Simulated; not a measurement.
The system is Al2Au.

```xyz
3
Lattice="0.0000 3.0000 3.0000 3.0000 0.0000 3.0000 3.0000 3.0000 0.0000" Properties=species:S:1:pos:R:3 pbc="T T T"
Au    0.0000    0.0000    0.0000
Al    4.5000    4.5000    4.5000
Al    1.5000    1.5000    1.5000
```

Base run:

```yaml
Program: an electronic-structure code
Functional: r2SCAN
Potentials_or_basis: all-electron LAPW, scalar-relativistic
Cutoff: 228 eV
Density_cutoff: 912 eV
Basis_error_allowed: 0.002 eV/atom
k_mesh: 8 × 8 × 8
Occupations: fermi-dirac, width 0.05 eV
Spin: no spin polarisation
```

Its results: pressure 0.6 GPa.

Problem. The run is repeated on the same cell with these changes: functional from r2SCAN to LDA. What comes out?

Solution. Pressure -2.6 GPa.

Not every run made on this cell is shown here.

Time and hardware: of two timed runs behind this (inputs of 3 atoms), the shorter needed 8.9 s of wall time and the longer 10 s, on 2 threads of Arm Neoverse V2. The hosts were shared with other jobs. The program was a development build.
